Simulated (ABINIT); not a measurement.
HfS:

```
Hf S
1.0
     3.38520    0.00000    0.00000
    -1.69260    2.93167    0.00000
     0.00000    0.00000    3.42924
Hf S
1 1
Direct
  0.00000 0.00000 0.00000
  0.66667 0.33333 0.50000
```

The cell comes from a database or a generator and needn't be the stable form of this composition.

Base run:

* Program: ABINIT 10.8.3 (patched build)
* Functional: BLYP
* Potentials or basis: JTH PAW PBE v2.0
* Cutoff: 653 eV
* k mesh: 9 × 9 × 8
* Occupations: fermi-dirac, width 0.05 eV
* Spin: no spin polarisation

Its results: band gap on the k mesh none (metal or under the smearing width); pressure 9.3 GPa.

Q: After a change of settings the same cell gave: band gap on the k mesh none (metal or under the smearing width); pressure -3.0 GPa. Which change was it?
A. functional from BLYP to WC
B. functional from BLYP to LDA
C. functional from BLYP to revPBE
D. functional from BLYP to PW91

A: A.

WC binds more tightly than BLYP, so the same cell stands under less pressure.

Caveats: the PAW data sets were made with another functional, which shifts forces and pressure a little.

Runs at the PBE level aren't shown here.

Cost: 8 timed runs behind this (inputs of 2 atoms) needed 23 to 28 s of wall time each (median 26 s), on one thread of Arm Neoverse V2. Among them: LDA single point, 23 s; revPBE single point, 24 s; WC single point, 25 s; BLYP single point, 28 s; PW91 single point, 28 s. This isn't a like-for-like benchmark. The hosts were shared with other jobs.
